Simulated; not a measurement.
Computed with DFT PBE, scalar-relativistic, plane waves, PAW. Settings: cutoff 420 eV, Γ-centred meshes no coarser than 0.19 Å⁻¹ for metals and 0.3 Å⁻¹ for insulators (2π included), Gaussian smearing.

Temperature and zero-point effects are left out. The comparison covers the computed candidates alone. The k mesh leaves about 4 meV/atom of noise in metals. No run is spin-polarised.

5 distinct structures were compared, and only named types are asked about.

(1) Which is lower for ZrBr3, the AlF3 or the BiF3 (D0_3) structure, and by how much?

(2) Which is lower for ZrBr3, the Cu3Au (L1_2) or the AlF3 structure, and by how much?

(3) Which is lower for ZrBr3, the BiF3 (D0_3) or the Li3N structure, and by how much?

Results:

(1) The AlF3 structure, by 795 meV/atom. It takes 32.3 Å³/atom against 22.8.

(2) The AlF3 structure, by 1048 meV/atom. It takes 32.3 Å³/atom against 24.1.

(3) The Li3N structure, by 568 meV/atom. It takes 30.0 Å³/atom against 22.8.

Cost: 7 of the runs behind this (PBE cell relaxation; inputs of 2 to 8 atoms) took 11 s to 4.4 min of wall time each (median 56 s), on one thread of Arm Neoverse V1 or Intel Xeon 6975P-C (Granite Rapids), where recorded. Some hosts were shared, so the times are rough. The program was a development build.
